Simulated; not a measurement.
Below is a relaxed structure of Cu2O. It was relaxed at this level from a cell as deposited in COD.

Computed with DFT PBE, scalar-relativistic, plane waves, PAW. Cutoff 420 eV, Γ-centred mesh, Gaussian smearing, no spin polarisation.

```cif
data_structure
_symmetry_space_group_name_H-M 'P 1'
_symmetry_Int_Tables_number 1
_cell_length_a 4.2982
_cell_length_b 4.2982
_cell_length_c 4.2982
_cell_angle_alpha 90.000
_cell_angle_beta 90.000
_cell_angle_gamma 90.000
_cell_volume 79.41
loop_
_atom_site_label
_atom_site_type_symbol
_atom_site_fract_x
_atom_site_fract_y
_atom_site_fract_z
_atom_site_occupancy
Cu1 Cu 0.25000 0.25000 0.25000 1
Cu2 Cu 0.25000 0.75000 0.75000 1
Cu3 Cu 0.75000 0.75000 0.25000 1
Cu4 Cu 0.75000 0.25000 0.75000 1
O1 O 0.00000 0.00000 0.00000 1
O2 O 0.50000 0.50000 0.50000 1
```

Formation energies are uncorrected and refer to the elements' standard structures at the same level (O₂ as a molecule).

Question: What space group does it have?

Answer: Pn-3m (No. 224), the cuprite type. Conventional cell: a = 4.298 Å. Around Cu lie 2 O at 1.86 Å; O is surrounded by 4 Cu at 1.86 Å.

Question: How far does it lie from the elements in energy?

Answer: −0.392 eV/atom. It lies below the elements, which doesn't yet make it stable against other compounds or structures.

Question: Is it a metal?

Answer: No, the gap on the 8×8×8 mesh is 0.48 eV.

The last run used an 8×8×8 mesh for its 6-atom cell and Gaussian smearing of 0.02 eV. Kohn–Sham gaps at this level usually fall short of measured ones. No Hubbard U is applied to the 3d shell of Cu. A later test with randomly moved atoms came back to the same energy, though modes that don't fit the test's cell weren't probed.

Wall-clock times with 6 atoms in the input, where recorded: PBE single point, 13 s; PBE cell relaxation, 59 s. They ran on one thread of Arm Neoverse V2. Launch command: `dft run input.yaml --threads 1 --pin off --max-ram 2560MiB --backend cpu --events-out ev --progress --plain --runs-dir out`. The times give a sense of scale, and aren't a controlled comparison. The hosts were shared, so the times are rough. The program was a development build.
